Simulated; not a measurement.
Energy, volume and coordination in K2S3

Theory: DFT PBE, scalar-relativistic, plane waves, PAW. Settings: cutoff 420 eV, Γ-centred meshes spaced at most about 0.3 Å⁻¹, and about 0.25 Å⁻¹ or finer for metals (2π included), Gaussian smearing. No spin polarisation.

All energies are static (0 K, no zero-point motion). Rows are sorted by volume; energies count from the lowest form computed. Coordination counts S atoms around K (those within 1.25 times the shortest such distance or 1.15 times the sum of covalent radii; a plus sign parts nearer from farther groups; a slash parts the counts of unlike sites). The table shows 5 of 7 forms computed.

```tsv
row	form	source	atoms	coordination	V (Å³/atom)	gap on mesh (eV)	ΔE (meV/atom)
1	P-62m	invented	5	K 6	27.2	0	537
2	Cmc2_1	COD	10	K 7/8	28.5	1.26	0
3	R-3m	invented	5	K 3+3+3	28.5	0	444
4	P-3m1	invented	5	K 4+3	30.0	0	?
5	R-3c	invented	10	K 6	34.1	0	547
```

The cell of row 4:

```cif
data_structure
_symmetry_space_group_name_H-M 'P-3m1'
_symmetry_Int_Tables_number 164
_cell_length_a 4.1979
_cell_length_b 4.1979
_cell_length_c 9.8392
_cell_angle_alpha 90.000
_cell_angle_beta 90.000
_cell_angle_gamma 120.000
_cell_volume 150.16
loop_
_atom_site_label
_atom_site_type_symbol
_atom_site_symmetry_multiplicity
_atom_site_Wyckoff_symbol
_atom_site_fract_x
_atom_site_fract_y
_atom_site_fract_z
_atom_site_occupancy
K1 K 2 d 0.33333 0.66667 0.18996 1
S1 S 1 a 0.00000 0.00000 0.00000 1
S2 S 2 d 0.33333 0.66667 0.52542 1
```

Problem. How far above the lowest form does the open row lie?

Solution. 0.45 eV/atom, which puts it above row 3 and below row 1. Counting S atoms around K, row 4 has K 4+3 and the lowest form (row 2) has K 7/8. The lowest form (row 2) holds S–S units of three or more atoms (shortest 2.11 Å); in row 4 the shortest S–S distance is 2.47 Å, near bonding range too.

The lowest form is a structure that the Crystallography Open Database (COD) lists.

The k mesh leaves some 4 meV/atom of noise in the energy of each metallic cell. Kohn–Sham gaps at this level usually fall short of measured ones. A magnetic state wasn't ruled out in cells without spin, among them R-3m, P-3m1, P-62m, R-3c. Cells relaxed within their symmetry can be saddle points. Some types were kept out of the candidates beforehand, so the set may lack a known form.
